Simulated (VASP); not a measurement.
# Al12H35I (a cell with a defect) in VASP: notebook, part 3 of 3

VASP 6.6.1. Earlier steps stand in the parts before.

## Step 4: Electric field gradients, PBE

INCAR reads:

```
PREC = Accurate
ENCUT = 520
EDIFF = 1E-8
ISMEAR = -1
SIGMA = 0.01
LREAL = Auto
LASPH = T
NELM = 60
ALGO = Fast
ISIF = 2
LWAVE = F
LCHARG = F
GGA = PE
LEFG = T
NBANDS = 66
```

KPOINTS reads:

```
Automatic mesh
0
Gamma
  3 3 3
```

POSCAR reads:

```
Al11BH36
1.0
    0.0000000000      7.3555300000      5.7750900000
    5.3806200000      0.0000000000      5.7750900000
    5.3806200000      7.3555300000      0.0000000000
B Al H
1 11 36
Direct
    0.2500000000      0.2500000000      0.7500000000
    0.7500000000      0.7500000000      0.2500000000
    0.0000000000      0.0000000000      0.5000000000
    0.5000000000      0.5000000000      0.0000000000
    0.6487200000      0.3512800000      0.4361400000
    0.1487200000      0.8512800000      0.9361400000
    0.3512800000      0.6487200000      0.5638600000
    0.8512800000      0.1487200000      0.0638600000
    0.3138600000      0.1861400000      0.1012800000
    0.8138600000      0.6861400000      0.6012800000
    0.1861400000      0.3138600000      0.3987200000
    0.6861400000      0.8138600000      0.8987200000
    0.5000000000      0.0000000000      0.0000000000
    0.0000000000      0.5000000000      0.5000000000
    0.7500000000      0.2500000000      0.2500000000
    0.2500000000      0.7500000000      0.7500000000
    0.8121500000      0.4966500000      0.2655500000
    0.3121500000      0.9966500000      0.7655500000
    0.4966500000      0.8121500000      0.4256500000
    0.9966500000      0.3121500000      0.9256500000
    0.1756500000      0.0155500000      0.2466500000
    0.6756500000      0.5155500000      0.7466500000
    0.0155500000      0.1756500000      0.5621500000
    0.5155500000      0.6756500000      0.0621500000
    0.6878500000      0.0033500000      0.2344500000
    0.1878500000      0.5033500000      0.7344500000
    0.0033500000      0.6878500000      0.0743500000
    0.5033500000      0.1878500000      0.5743500000
    0.3243500000      0.4844500000      0.2533500000
    0.8243500000      0.9844500000      0.7533500000
    0.4844500000      0.3243500000      0.9378500000
    0.9844500000      0.8243500000      0.4378500000
    0.0183000000      0.9817000000      0.1119000000
    0.5183000000      0.4817000000      0.6119000000
    0.9817000000      0.0183000000      0.8881000000
    0.4817000000      0.5183000000      0.3881000000
    0.1381000000      0.3619000000      0.2317000000
    0.6381000000      0.8619000000      0.7317000000
    0.3619000000      0.1381000000      0.2683000000
    0.8619000000      0.6381000000      0.7683000000
    0.8262500000      0.1737500000      0.4512500000
    0.3262500000      0.6737500000      0.9512500000
    0.1737500000      0.8262500000      0.5487500000
    0.6737500000      0.3262500000      0.0487500000
    0.2987500000      0.2012500000      0.9237500000
    0.7987500000      0.7012500000      0.4237500000
    0.2012500000      0.2987500000      0.5762500000
    0.7012500000      0.7987500000      0.0762500000
```

Potentials or basis: VASP PAW PBE potentials, release 64 (B, Al, H).

On the command line:

```console
> cat potpaw_PBE.64/B/POTCAR potpaw_PBE.64/Al/POTCAR potpaw_PBE.64/H/POTCAR > POTCAR
> mpirun -np 1 vasp_std > vasp.out
```

OUTCAR:

```text
PREC = Accurate
   ENCUT = 520
   EDIFF = 1E-8
   ISMEAR = -1
   LREAL = Auto
   LASPH = T
   NELM = 60
   ISIF = 2
   GGA = PE

 ion  position               nearest neighbor table
   1  0.250  0.250  0.750-
   2  0.750  0.750  0.250-  46 1.77  48 1.77  25 1.78  27 1.78  17 1.78  19 1.78   7 3.17   8 3.17
                             5 3.17   6 3.17
   3  0.000  0.000  0.500-  41 1.77  43 1.77  30 1.78  32 1.78  21 1.78  23 1.78  11 3.17  12 3.17
                             9 3.17  10 3.17
   4  0.500  0.500  0.000-  42 1.77  44 1.77  29 1.78  31 1.78  22 1.78  24 1.78  11 3.17  12 3.17
                             9 3.17  10 3.17
   5  0.649  0.351  0.436-  41 1.66  15 1.67  34 1.68  36 1.71  28 1.79  17 1.79   7 2.61   2 3.17
                             8 3.34
   6  0.149  0.851  0.936-  42 1.66  16 1.67  33 1.68  35 1.71  27 1.79  18 1.79   8 2.61   2 3.17
                             7 3.34
   7  0.351  0.649  0.564-  43 1.66  16 1.67  36 1.68  34 1.71  26 1.79  19 1.79   5 2.61   2 3.17
                             6 3.34
   8  0.851  0.149  0.064-  44 1.66  15 1.67  35 1.68  33 1.71  25 1.79  20 1.79   6 2.61   2 3.17
                             5 3.34
   9  0.314  0.186  0.101-  45 1.66  13 1.67  37 1.68  39 1.71  31 1.79  21 1.79  11 2.61   4 3.17
                             3 3.17  12 3.34
  10  0.814  0.686  0.601-  46 1.66  14 1.67  38 1.68  40 1.71  32 1.79  22 1.79  12 2.61   4 3.17
[... 35 lines left out ...]
  43  0.174  0.826  0.549-   7 1.66   3 1.77
  44  0.674  0.326  0.049-   8 1.66   4 1.77
  45  0.299  0.201  0.924-   9 1.66
  46  0.799  0.701  0.424-  10 1.66   2 1.77
  47  0.201  0.299  0.576-  11 1.66
  48  0.701  0.799  0.076-  12 1.66   2 1.77

  LATTYP: Found a face centered orthorhombic cell.
 ALAT       =    10.7612400000
 B/A-ratio  =     1.0733131126
 C/A-ratio  =     1.3670413447

  Lattice vectors:

 A1 = (   0.0000000000,   7.3555300000,  -5.7750900000)
 A2 = (   5.3806200000,   7.3555300000,   0.0000000000)
 A3 = (   5.3806200000,   0.0000000000,  -5.7750900000)

Analysis of symmetry for initial positions (statically):
[... 788 lines left out ...]
     5.380620000  0.000000000  5.775090000     0.092926094 -0.067976067  0.086578737
     5.380620000  7.355530000  0.000000000     0.092926094  0.067976067 -0.086578737

 POSITION                                       TOTAL-FORCE (eV/Angst)
 -----------------------------------------------------------------------------------
      5.38062      7.35553      2.88754        -0.000000      0.000000      0.000000
      5.38062      7.35553      8.66263        -0.000000     -0.000000      0.000000
      2.69031      3.67776      0.00000        -0.000000      0.000000      0.022882
      2.69031      3.67776      5.77509        -0.000000      0.000000     -0.022882
      4.23681      7.97972      5.77509        -0.380682     -0.117360      0.131357
      9.61743      7.97972      5.77509        -0.380682     -0.117360     -0.131357
[... 40 lines left out ...]
      4.70804      5.71892      2.88754         0.526657      2.081322      0.000000
      4.70804      5.71892      8.66263        -0.093936      0.761620      0.000000
 -----------------------------------------------------------------------------------
    total drift:                                0.000000      0.000000     -0.000000

  FREE ENERGIE OF THE ION-ELECTRON SYSTEM (eV)
  ---------------------------------------------------
  free  energy   TOTEN  =      -163.0952240121 eV

  energy  without entropy=     -163.0952240121  energy(sigma->0) =     -163.09522401

 Electric field gradients (V/A^2)
---------------------------------------------------------------------
 ion       V_xx      V_yy      V_zz      V_xy      V_xz      V_yz
---------------------------------------------------------------------
   1       0.177     1.006    -1.183     0.629    -0.000     0.000
   2      -4.005     2.070     1.934     4.821    -0.000     0.000
   3      -3.805     2.663     1.142    -5.000    -0.000     0.000
   4      -3.805     2.663     1.142    -5.000    -0.000     0.000
   5     -16.740     0.432    16.308     4.025    -0.798    -0.031
   6     -16.740     0.432    16.308     4.025     0.798     0.031
[... 40 lines left out ...]
  47      -1.114     6.207    -5.093     6.650    -0.001    -0.001
  48      -2.542    10.145    -7.603     9.400    -0.001    -0.001
---------------------------------------------------------------------

 Electric field gradients after diagonalization (V/A^2)
 (convention: |V_zz| > |V_xx| > |V_yy|)
----------------------------------------------------------------------
 ion       V_xx      V_yy      V_zz     asymmetry (V_yy - V_xx)/ V_zz
----------------------------------------------------------------------
   1      -1.183    -0.162     1.345       0.759
   2       4.731     1.934    -6.665       0.420
   3       5.384     1.142    -6.526       0.650
   4       5.384     1.142    -6.526       0.650
   5      16.329     1.326   -17.654       0.850
   6      16.329     1.326   -17.654       0.850
[... 40 lines left out ...]
  47      -5.093    -5.044    10.138       0.005
  48      -7.603    -7.538    15.142       0.004
----------------------------------------------------------------------

           NMR quadrupolar parameters

 Cq : quadrupolar parameter    Cq=e*Q*V_zz/h
 eta: asymmetry parameters     (V_yy - V_xx)/ V_zz
 Q  : nuclear electric quadrupole moment in mb (millibarn)
----------------------------------------------------------------------
 ion       Cq(MHz)       eta       Q (mb)
----------------------------------------------------------------------
   1       0.003       0.759       1.000
   2      -0.016       0.420       1.000
   3      -0.016       0.650       1.000
   4      -0.016       0.650       1.000
   5      -0.043       0.850       1.000
   6      -0.043       0.850       1.000
[... 40 lines left out ...]
  47       0.025       0.005       1.000
  48       0.037       0.004       1.000
----------------------------------------------------------------------
```

stdout:

```text
POSCAR found type information on POSCAR B AlH
 POSCAR found :  3 types and      48 ions
 scaLAPACK will be used
 LDA part: xc-table for (Slater+PW92), standard interpolation
 POSCAR, INCAR and KPOINTS ok, starting setup
 FFT: planning ... GRIDC
 FFT: planning ... GRID_SOFT
 FFT: planning ... GRID
 WAVECAR not read
 entering main loop
ion   1

ion   2

ion   3

ion   4

ion   5
     0.0000349    -0.2920244    -0.0009741    -0.8404429     0.0485313     0.5051164
     0.0000480    -0.2920244    -0.0009741    -0.8404429     0.0485313     0.5051164
     0.0000661    -0.2920244    -0.0009741    -0.8404429     0.0485313     0.5051164
     0.0000910    -0.2920244    -0.0009741    -0.8404429     0.0485313     0.5051164
[... 117 lines left out ...]
ion  21
     0.0000116     0.1753262     0.0055614     0.1081887     0.0605823     0.1839668
     0.0000158     0.1753262     0.0055614     0.1081887     0.0605823     0.1839668
     0.0000215     0.1753262     0.0055614     0.1081887     0.0605823     0.1839668
     0.0000293     0.1753262     0.0055614     0.1081887     0.0605823     0.1839668

     0.0000116     0.1834025     0.0058176     0.1131723     0.0633730     0.1924411
     0.0000158     0.1834025     0.0058176     0.1131723     0.0633730     0.1924411
     0.0000215     0.1834025     0.0058176     0.1131723     0.0633730     0.1924411
     0.0000293     0.1834025     0.0058176     0.1131723     0.06337
```

Wall time 20 min (1 thread of Intel Xeon Platinum 8488C (Sapphire Rapids), shared host); peak memory 0.71 GiB.

Results:

* Free energy: -163.0952 eV
* Pressure: -1.7 GPa
* Largest force: 2.147 eV/Å
* Band gap on the k mesh: 1.93 eV, indirect (least direct gap 2.01 eV)

Forces in eV/Å, atoms in the order of the input:
```
B    0.000  0.000  0.000
Al   0.000  0.000  0.000
Al   0.000  0.000  0.023
Al   0.000  0.000 -0.023
Al  -0.381 -0.117  0.131
Al  -0.381 -0.117 -0.131
Al   0.381  0.117  0.131
Al   0.381  0.117 -0.131
Al  -0.466  0.193  0.000
Al  -0.570  0.072  0.000
Al   0.466 -0.193  0.000
Al   0.570 -0.072  0.000
H   -0.025 -0.024  0.000
H    0.025  0.024  0.000
H    0.000  0.000  0.000
H    0.000  0.000  0.000
H    0.558 -0.159 -0.271
H    1.536 -0.617  0.771
H   -0.558  0.159 -0.271
H   -1.536  0.617  0.771
H    0.584  0.158  0.231
H    0.576  0.174  0.254
H   -0.584 -0.158  0.231
H   -0.576 -0.174  0.254
H   -0.558  0.159  0.271
H   -1.536  0.617 -0.771
H    0.558 -0.159  0.271
H    1.536 -0.617 -0.771
H   -0.584 -0.158 -0.231
H   -0.576 -0.174 -0.254
H    0.584  0.158 -0.231
H    0.576  0.174 -0.254
H    0.067  0.758 -0.006
H    0.067  0.758  0.006
H   -0.067 -0.758 -0.006
H   -0.067 -0.758  0.006
H    0.112 -0.721  0.000
H    0.060 -0.781  0.000
H   -0.112  0.721  0.000
H   -0.060  0.781  0.000
H    0.085  0.750 -0.018
H    0.085  0.750  0.018
H   -0.085 -0.750 -0.018
H   -0.085 -0.750  0.018
H   -0.527 -2.081  0.000
H    0.094 -0.762  0.000
H    0.527  2.081  0.000
H   -0.094  0.762  0.000
```

Stress tensor (GPa, compression positive):
```
-3.17  0.36  0.00
 0.36  2.20  0.00
 0.00  0.00 -4.04
```

Electric field gradients, principal values (V/Å²):
```
 atom     Vxx     Vyy      Vzz
  1 B  -0.162  -1.183    1.345
 2 Al   1.934   4.731   -6.665
 3 Al   1.142   5.384   -6.526
 4 Al   1.142   5.384   -6.526
 5 Al   1.326  16.329  -17.654
 6 Al   1.326  16.329  -17.654
 7 Al   1.326  16.329  -17.654
 8 Al   1.326  16.329  -17.654
 9 Al   1.151  17.752  -18.903
10 Al   1.956  16.094  -18.051
11 Al   1.151  17.752  -18.903
12 Al   1.956  16.094  -18.051
 13 H  -8.812  -8.844   17.656
 14 H  -8.812  -8.844   17.656
 15 H  -8.700  -8.957   17.657
 16 H  -8.700  -8.957   17.657
 17 H  -2.815  -5.611    8.426
 18 H  -2.663  -3.370    6.033
 19 H  -2.815  -5.611    8.426
 20 H  -2.663  -3.370    6.033
 21 H  -2.774  -5.589    8.363
 22 H  -2.803  -5.593    8.397
 23 H  -2.773  -5.589    8.362
 24 H  -2.803  -5.593    8.396
 25 H  -2.815  -5.611    8.426
 26 H  -2.663  -3.370    6.033
 27 H  -2.815  -5.611    8.426
 28 H  -2.663  -3.370    6.033
 29 H  -2.774  -5.589    8.363
 30 H  -2.803  -5.593    8.397
 31 H  -2.773  -5.589    8.362
 32 H  -2.803  -5.593    8.396
 33 H   0.446   7.017   -7.463
 34 H   0.446   7.017   -7.463
 35 H   0.446   7.017   -7.463
 36 H   0.446   7.017   -7.463
 37 H   0.350   7.001   -7.351
 38 H   0.321   7.034   -7.355
 39 H   0.350   7.001   -7.351
 40 H   0.321   7.034   -7.355
 41 H  -7.503  -7.636   15.139
 42 H  -7.503  -7.636   15.139
 43 H  -7.503  -7.636   15.139
 44 H  -7.503  -7.636   15.139
 45 H  -5.044  -5.093   10.138
 46 H  -7.538  -7.603   15.142
 47 H  -5.044  -5.093   10.138
 48 H  -7.538  -7.603   15.142
```
